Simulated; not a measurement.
# TiTeSe (P3m1): a series of runs

One crystal, TiTeSe, is run at these levels: PBEsol; tasks: band structure.

All numbers are computed with an electronic-structure code; they aren't measurements. Logs are shortened: lines on timing, memory, paths and dates and some standing lists are left out, and cuts for length are marked.

## (1) The crystal as given

Symmetry: P3m1, No. 156, trigonal system. The conventional cell has a = 3.685 Å, b = 3.685 Å, c = 6.635 Å, α = 90.00°, β = 90.00°, γ = 120.00°. Around Te (site symmetry 3m) lie 3 Ti at 2.79 Å. Se (site symmetry 3m) is surrounded by 3 Ti at 2.54 Å. Ti (site symmetry 3m) has 3 Se at 2.54 Å and 3 Te at 2.79 Å as nearest neighbours.

The cell comes from a database or a generator and needn't be the stable form of this composition.

## (2) Band structure, PBEsol

input.yaml

```yaml
crystal:
  lattice:
    - [3.6851279116, 0.0, 0.0]
    - [-1.8425639558, 3.1914143876, 0.0]
    - [0.0, 0.0, 6.6347506049]
  atoms:
    - { symbol: Te, position: [0.6666666667, 0.3333333333, 0.25166794] }
    - { symbol: Se, position: [0.3333333333, 0.6666666667, 0.76961768] }
    - { symbol: Ti, position: [0.0, 0.0, 0.97871539] }
kpoints:
  mp_grid: { grid: [8, 8, 4] }
  band_path:
    path:
      - [0.0, 0.0, 0.0]
      - [0.5, 0.0, 0.0]
      - [0.3333333333, 0.3333333333, 0.0]
      - [0.0, 0.0, 0.0]
      - [0.0, 0.0, 0.5]
      - [0.5, 0.0, 0.5]
      - [0.3333333333, 0.3333333333, 0.5]
      - [0.0, 0.0, 0.5]
    npoints: 8
scf:
  occupations: { method: fermi_dirac, width: 0.05 }
hamiltonian:
  xc: pbesol
  pseudopotentials: { kind: all_electron, lapw: { basis_error: 0.002 } }
output:
  forces: true
  stress: true
  eigenvalues: true
```

Potentials or basis: all-electron LAPW, scalar-relativistic.

The run is started by

```bash
$ dft run input.yaml --threads 2 --pin off --max-ram 8192MiB --backend cpu --events-out ev --progress --plain --runs-dir out
```

Output:

```text
Warning: RAYON_NUM_THREADS=2 ignored (pool sized by the plan → 2); use --threads N
LAPW: plane waves up to 8.075 Å⁻¹, error target 2.0e-3 eV per atom; small_component_spin mean_spin; Ti in spheres of 1.273 Å, 12 of its electrons in bands, Dirac shells []; Se in spheres of 1.266 Å, 24 of its electrons in bands, Dirac shells []; Te in spheres of 1.359 Å, 24 of its electrons in bands, Dirac shells [] (how accurate: hamiltonian.pseudopotentials.lapw.basis_error, Limitations)
Engine: dft, aarch64-unknown-linux-gnu
Pseudopotentials: kind: all_electron
Pseudopotential: Te, LAPW, valence charge 24, lapw/all_electron/scalar/gaussian/Te, Koelling and Harmon's equation, gaussian nucleus
Pseudopotential: Se, LAPW, valence charge 24, lapw/all_electron/scalar/gaussian/Se, Koelling and Harmon's equation, gaussian nucleus
Pseudopotential: Ti, LAPW, valence charge 12, lapw/all_electron/scalar/gaussian/Ti, Koelling and Harmon's equation, gaussian nucleus
Functional definition: PBEsol
  exchange = pbesol_x
  correlation = pbesol_c
Crystal: 3 atoms, lattice volume = 78.030 Å³
Basis set: ecut = 248.42030080678597 eV, 701 PW (Γ), exchange–correlation at level 2
Bands: 36, of which v1, the nominal top of the filled ones, is band 30 counted from 1 (29 counted from 0)
Symmetry: 6 space group operations
Space group: P3m1 (ITA 156), of the structure as read, at distance tolerance 4.3e-5 Å
k-points: 35 of 256 (time reversal used)
Non-local potential: Te, projectors of the file, none
Non-local potential: Se, projectors of the file, none
Non-local potential: Ti, projectors of the file, none
Initial density: superposition of atomic densities (chi_scale 0.1, normalization cell, long waves kept (reshape's long-wave potential 0.18 eV rms))
Initial wavefunctions: plane waves of lowest kinetic energy (no species holds an atomic orbital)
Functional: x = pbesol(κ = 0.804, μ = 0.12345679012345678), c = pbesol(β = 0.046)
iter 1 solved again at ethr=1.68e-3 eV; its pass at ethr=1.00e-1 eV (dr2=1.01e0 eV) is discarded
SCF iter   1: F=—  HF=-274097.457479 eV  |F-HF|=—  |Δ(HF+E_count)|=         —  Δρ=2.49e-2  dr2=1.01e0  ethr=1.68e-3  ⟨swp⟩=2.0  Hψ=8467  notcnv=0
preconditioner: auto → LDOS  [metal: Δε(μ)=0.088 eV  Ē_g=7.557 eV  σ=0.050 eV  W_gap=0.39  n_scr=22 (ndim 8)  ℏωp=16.8 eV  f_vac=0.097  D(μ)=0.96/eV (n_scr^D=2)  β→1.0]
SCF iter   2: F=—  HF=-274097.559180 eV  |F-HF|=—  |Δ(HF+E_count)|=   1.02e-1  Δρ=2.08e-2  dr2=1.73e0  ethr=1.68e-3  ⟨swp⟩=3.3  Hψ=4372  notcnv=0
iter 3 solved again at ethr=1.08e-4 eV; its pass at ethr=1.68e-3 eV (dr2=6.46e-2 eV) is discarded
SCF iter   3: F=—  HF=-274097.102463 eV  |F-HF|=—  |Δ(HF+E_count)|=   4.57e-1  Δρ=4.36e-3  dr2=6.41e-2  ethr=1.08e-4  ⟨swp⟩=2.0  Hψ=6713  notcnv=0
SCF iter   4: F=—  HF=-274097.092167 eV  |F-HF|=—  |Δ(HF+E_count)|=         —  Δρ=2.02e-3  dr2=5.88e-3  ethr=1.07e-4  ⟨swp⟩=2.0  Hψ=3871  notcnv=0
the basis was enlarged: its passes take 211.5 KiB over the memory plan, 2 of 2 planned eigensolver slots
SCF iter   5: F=—  HF=-274097.091008 eV  |F-HF|=—  |Δ(HF+E_count)|=   1.16e-3  Δρ=3.77e-4  dr2=1.07e-4  ethr=9.80e-6  ⟨swp⟩=2.0  Hψ=3726  notcnv=0
SCF iter   6: F=—  HF=-274097.090989 eV  |F-HF|=—  |Δ(HF+E_count)|=   1.93e-5  Δρ=1.24e-4  dr2=1.13e-5  ethr=1.79e-7  ⟨swp⟩=2.0  Hψ=3726  notcnv=0
SCF iter   7: F=—  HF=-274097.090991 eV  |F-HF|=—  |Δ(HF+E_count)|=   2.73e-6  Δρ=2.87e-5  dr2=3.81e-7  ethr=1.88e-8  ⟨swp⟩=2.0  Hψ=3726  notcnv=0
SCF iter   8: F=-274097.090992 eV  HF=-274097.090992 eV  |F-HF|=1.16e-10  |Δ(HF+E_count)|=   2.28e-7  Δρ=5.33e-6  dr2=1.36e-8  ethr=6.35e-10  ⟨swp⟩=2.9  Hψ=3809  notcnv=0
SCF 1 converged in 8 iterations: F = -274097.090992 eV  dr2 = 1.36e-8
NSCF: frozen V_eff on 57 k-points
SCF converged after 8 iterations
Free energy (F): -274097.090992 eV
Harris-Foulkes:  -274097.090992 eV  (|F-HF|=1.16e-10)
Internal energy: -274097.081446 eV  (E = F + TS)
E sigma→0 (E₀):  -274097.086219 eV
Entropy (-TS):   -0.009546 eV (-3.182 meV/atom)
Fermi energy:    10.021627 eV
--- Per-component energies (eV) ---
  E_band       = -2899.666731
  E_kinetic    = 286224.683606
  E_xc         = -8183.288871
  E_electrostatic = -552138.476181  (all electrons and nuclei)
  E_smearing   = -0.009546  (= −TS)
  E_closure    = 0.000000  (closes the sum)
  E_atoms      = -274079.754896  (free atoms, spherical and without spin; not in F)
  Σ components = -274097.090992   (vs F -274097.090992, Δ=0.00e0)
  Basis errors (estimates in eV, not in F): energy 8.3e-4 per atom: plane waves 7.4e-4 (4.3e-4 summed), levels above the bands 4.7e-46, relativity 5.1e-8, radial functions 9.1e-5, core shells 9.7e-7; eigenvalues (radial functions only) 2.3e-6; not estimated: angular momenta, meshes, grids; target (lapw.basis_error) 2.0e-3; muffin-tin radii Ti 1.273 Å, Se 1.266 Å, Te 1.359 Å
--- Forces (eV/Å), atoms counted from 1 ---
  atom   1  Te     0.00000000     0.00000000    -0.00932050
  atom   2  Se     0.00000000     0.00000000     0.10379667
  atom   3  Ti    -0.00000000    -0.00000000    -0.09444986
  max |Σ_I F_I| component: 2.63e-5 eV/Å
--- Stress (GPa, compression-positive) ---
       -3.260019       0.000000      -0.000000
       -0.000000      -3.260019      -0.000000
       -0.000000      -0.000000      -1.441654
  P = ⅓ Tr σ = -2.6539 GPa (-26.539 kbar)
--- Band table (eV; the first three rows and the last of 35) ---
  k-point 0: bands = ["-197.3424", "-148.7374", "-137.0107", "-137.0057", "-137.0057", "-98.8601", "-98.8601", "-98.8044", "-47.3365", "-37.4492", "-37.4492", "-37.4437", "-37.4404", "-37.4404", "-26.3222", "-26.3222", "-26.2761", "-26.2761", "-26.2578", "-23.6810", "-23.6810", "-23.6576", "-3.4264", "-1.4873", "5.0327", "7.6803", "7.6803", "9.5398", "10.3728", "10.3728", "10.8622", "10.9349", "10.9349", "13.3682", "13.3682", "14.5351"]
  k-point 1: bands = ["-197.3424", "-148.7374", "-137.0107", "-137.0057", "-137.0057", "-98.8601", "-98.8601", "-98.8044", "-47.3365", "-37.4492", "-37.4492", "-37.4437", "-37.4404", "-37.4404", "-26.3222", "-26.3222", "-26.2761", "-26.2761", "-26.2578", "-23.6810", "-23.6810", "-23.6576", "-3.3855", "-1.5841", "5.4588", "7.6897", "7.6897", "8.6359", "10.3696", "10.3696", "10.8778", "10.8778", "11.0414", "13.4606", "13.4606", "14.9858"]
  k-point 2: bands = ["-197.3424", "-148.7374", "-137.0107", "-137.0057", "-137.0057", "-98.8601", "-98.8601", "-98.8044", "-47.3365", "-37.4492", "-37.4492", "-37.4437", "-37.4404", "-37.4404", "-26.3222", "-26.3222", "-26.2761", "-26.2761", "-26.2578", "-23.6810", "-23.6810", "-23.6577", "-3.3410", "-1.6820", "6.1455", "7.6302", "7.6992", "7.6992", "10.3665", "10.3665", "10.8233", "10.8233", "11.1175", "13.5522", "13.5522", "15.3236"]
  k-point 34: bands = ["-197.3424", "-148.7374", "-137.0107", "-137.0057", "-137.0057", "-98.8602", "-98.8602", "-98.8044", "-47.3321", "-37.4492", "-37.4486", "-37.4431", "-37.4401", "-37.4398", "-26.3181", "-26.3131", "-26.2810", "-26.2791", "-26.2513", "-23.7304", "-23.7133", "-23.6379", "-2.4425", "-0.1660", "5.5745", "5.9198", "6.6000", "7.1673", "8.0114", "8.1933", "10.7362", "11.1396", "11.1917", "12.4928", "13.4251", "15.5936"]
```

It took 24 s on 2 threads of Arm Neoverse V1, shared host; peak memory 0.39 GiB.

Results:

* Free energy: -274097.0910 eV
* Pressure: -2.7 GPa
* Largest force: 0.104 eV/Å
* Band gap along the path: none (metal or under the smearing width)

Forces in eV/Å, atoms in the order of the input:
```
Te   0.000  0.000 -0.009
Se   0.000  0.000  0.104
Ti   0.000  0.000 -0.094
```

Levels at the corners of the path, in eV from the Fermi level:
| point | band 26 | band 27 | band 28 | band 29 | band 30 | band 31 | band 32 | band 33 | band 34 | band 35 |
| --- | --- | --- | --- | --- | --- | --- | --- | --- | --- | --- |
| Γ | -2.34 | -2.34 | -0.48 | 0.35 | 0.35 | 0.84 | 0.91 | 0.91 | 3.35 | 3.35 |
| M | -3.90 | -2.77 | -2.40 | -2.22 | -0.94 | 0.10 | 1.14 | 1.43 | 2.76 | 3.30 |
| K | -3.99 | -3.69 | -2.57 | -2.53 | -2.13 | 0.91 | 1.21 | 1.41 | 2.10 | 2.63 |
| Γ | -2.34 | -2.34 | -0.48 | 0.35 | 0.35 | 0.84 | 0.91 | 0.91 | 3.35 | 3.35 |
| A | -2.39 | -2.32 | -2.32 | 0.34 | 0.34 | 0.80 | 0.80 | 1.10 | 3.53 | 3.53 |
| L | -4.35 | -2.56 | -2.46 | -1.45 | -0.78 | -0.06 | 1.14 | 1.40 | 2.97 | 3.35 |
| H | -4.00 | -3.90 | -2.99 | -2.00 | -1.91 | 0.89 | 1.04 | 1.08 | 2.54 | 3.38 |
| A | -2.39 | -2.32 | -2.32 | 0.34 | 0.34 | 0.80 | 0.80 | 1.10 | 3.53 | 3.53 |

Caveat: spin-orbit coupling is left out, which moves the levels of the heavy elements; this functional lacks dispersion, which binds the layers, so the pressure and a relaxed spacing across them are unreliable.

## (3) Band structure, PBEsol

input.yaml, as its differences from that of step 2:

```diff
@@ -26,3 +26,6 @@
   xc: pbesol
-  pseudopotentials: { kind: all_electron, lapw: { basis_error: 0.002 } }
+  pseudopotentials:
+    kind: all_electron
+    lapw: { basis_error: 0.002 }
+    relativity: none
 output:
```

Potentials or basis: all-electron LAPW, non-relativistic.

The run is started by

```bash
$ dft run input.yaml --threads 2 --pin off --max-ram 8192MiB --backend cpu --events-out ev --progress --plain --runs-dir out
```

Run time: 24 s. Hardware: 2 threads of Arm Neoverse V1, shared host; peak memory 0.38 GiB.

Results (log left out):

| Property | Result |
| --- | --- |
| Free energy | -268287.6634 eV |
| Pressure | -2.2 GPa |
| Largest force | 0.145 eV/Å |
| Band gap along the path | none (metal or under the smearing width) |

Forces in eV/Å, atoms in the order of the input:
```
Te   0.000  0.000  0.074
Se   0.000  0.000  0.071
Ti   0.000  0.000 -0.145
```

Stress tensor (GPa, compression positive):
```
-2.72  0.00  0.00
 0.00 -2.72  0.00
 0.00  0.00 -1.10
```

Levels at the corners of the path, in eV from the Fermi level:
| point | band 28 | band 29 | band 30 | band 31 | band 32 | band 33 |
| --- | --- | --- | --- | --- | --- | --- |
| Γ | -0.47 | 0.33 | 0.33 | 0.83 | 0.95 | 0.95 |
| M | -2.39 | -2.19 | -0.94 | 0.12 | 1.13 | 1.43 |
| K | -2.58 | -2.52 | -2.07 | 0.91 | 1.21 | 1.41 |
| Γ | -0.47 | 0.33 | 0.33 | 0.83 | 0.95 | 0.95 |
| A | -2.32 | 0.32 | 0.32 | 0.83 | 0.83 | 1.15 |
| L | -2.45 | -1.39 | -0.78 | -0.08 | 1.13 | 1.40 |
| H | -3.00 | -1.98 | -1.84 | 0.88 | 1.03 | 1.06 |
| A | -2.32 | 0.32 | 0.32 | 0.83 | 0.83 | 1.15 |

Caveat: relativity is left out, which matters for the heavier elements; spin-orbit coupling is left out, which moves the levels of the heavy elements; this functional lacks dispersion, which binds the layers, so the pressure and a relaxed spacing across them are unreliable.

## (4) Band structure, PBEsol

input.yaml, as its differences from that of step 3:

```diff
@@ -26,6 +26,3 @@
   xc: pbesol
-  pseudopotentials:
-    kind: all_electron
-    lapw: { basis_error: 0.002 }
-    relativity: none
+  pseudopotentials: { kind: all_electron, datasets: crystal }
 output:
```

Potentials or basis: all-electron PAW datasets made for the crystal.

The run is started by

```bash
$ dft run input.yaml --threads 2 --pin off --max-ram 8192MiB --backend cpu --events-out ev --progress --plain --runs-dir out
```

Run time: 33 s. Hardware: 2 threads of Arm Neoverse V1, shared host; peak memory 0.77 GiB.

Results (log left out):

| Item | Value |
| --- | --- |
| Free energy | -274097.0929 eV |
| Pressure | -2.7 GPa |
| Largest force | 0.103 eV/Å |
| Band gap along the path | none (metal or under the smearing width) |

Forces on the atoms (eV/Å):
```
Te   0.000  0.000 -0.009
Se   0.000  0.000  0.103
Ti   0.000  0.000 -0.094
```

Stress tensor (GPa, compression positive):
```
-3.26  0.00  0.00
 0.00 -3.26  0.00
 0.00  0.00 -1.44
```

Levels at the corners of the path, in eV from the Fermi level:
| point | band 20 | band 21 | band 22 | band 23 | band 24 | band 25 |
| --- | --- | --- | --- | --- | --- | --- |
| Γ | -0.48 | 0.35 | 0.35 | 0.84 | 0.91 | 0.91 |
| M | -2.40 | -2.22 | -0.94 | 0.10 | 1.14 | 1.43 |
| K | -2.57 | -2.53 | -2.13 | 0.91 | 1.21 | 1.41 |
| Γ | -0.48 | 0.35 | 0.35 | 0.84 | 0.91 | 0.91 |
| A | -2.32 | 0.34 | 0.34 | 0.80 | 0.80 | 1.10 |
| L | -2.46 | -1.45 | -0.78 | -0.06 | 1.14 | 1.40 |
| H | -2.99 | -2.00 | -1.91 | 0.89 | 1.04 | 1.08 |
| A | -2.32 | 0.34 | 0.34 | 0.80 | 0.80 | 1.10 |

Caveat: spin-orbit coupling is left out, which moves the levels of the heavy elements; this functional lacks dispersion, which binds the layers, so the pressure and a relaxed spacing across them are unreliable.

## (5) Band structure, PBEsol

input.yaml, as its differences from that of step 4:

```diff
@@ -26,3 +26,6 @@
   xc: pbesol
-  pseudopotentials: { kind: all_electron, datasets: crystal }
+  pseudopotentials:
+    kind: all_electron
+    lapw: { basis_error: 0.002 }
+    dirac_shells: { Se: ["3p"], Te: ["3p", "3d"], Ti: ["2p"] }
 output:
```

Potentials or basis: all-electron LAPW, inner shells corrected to Dirac's equation.

The run is started by

```bash
$ dft run input.yaml --threads 2 --pin off --max-ram 8192MiB --backend cpu --events-out ev --progress --plain --runs-dir out
```

Wall time 24 s (2 threads of Arm Neoverse V1, shared host); peak memory 0.39 GiB.

It converged, with:

- Free energy: -274162.4802 eV
- Pressure: -2.7 GPa
- Largest force: 0.103 eV/Å
- Band gap along the path: none (metal or under the smearing width)

Forces in eV/Å, atoms in the order of the input:
```
Te   0.000  0.000 -0.008
Se   0.000  0.000  0.103
Ti   0.000  0.000 -0.095
```

Stress tensor (GPa, compression positive):
```
-3.26  0.00  0.00
 0.00 -3.26  0.00
 0.00  0.00 -1.44
```

Levels at the corners of the path, in eV from the Fermi level:
```
point  band 28  band 29  band 30  band 31  band 32  band 33
    Γ    -0.48     0.35     0.35     0.84     0.91     0.91
    M    -2.40    -2.22    -0.94     0.10     1.14     1.43
    K    -2.57    -2.53    -2.13     0.91     1.21     1.41
    Γ    -0.48     0.35     0.35     0.84     0.91     0.91
    A    -2.32     0.34     0.34     0.80     0.80     1.10
    L    -2.46    -1.45    -0.78    -0.06     1.14     1.40
    H    -2.99    -2.00    -1.91     0.89     1.04     1.08
    A    -2.32     0.34     0.34     0.80     0.80     1.10
```

Caveat: spin-orbit coupling is left out, which moves the levels of the heavy elements; this functional lacks dispersion, which binds the layers, so the pressure and a relaxed spacing across them are unreliable.

## (6) The runs side by side

```csv
potentials or basis,cutoff (eV),basis error allowed,pressure (GPa),largest force (eV/Å)
"all-electron LAPW, scalar-relativistic",248,0.002 eV/atom,-2.7,0.10
"all-electron LAPW, non-relativistic",248,0.002 eV/atom,-2.2,0.15
all-electron PAW datasets made for the crystal,320,-,-2.7,0.10
"all-electron LAPW, inner shells corrected to Dirac's equation",248,0.002 eV/atom,-2.7,0.10
```

Alike in all rows: task band structure; level PBEsol; no spin polarisation; cell as given; k mesh 8 × 8 × 4; smearing fermi-dirac 0.05 eV.

Caveats: spin-orbit coupling is left out, which moves the levels of the heavy elements; this functional lacks dispersion, which binds the layers, so the pressure and a relaxed spacing across them are unreliable; relativity is left out, which matters for the heavier elements (some runs).

Compare energies only between runs with the same functional and basis.
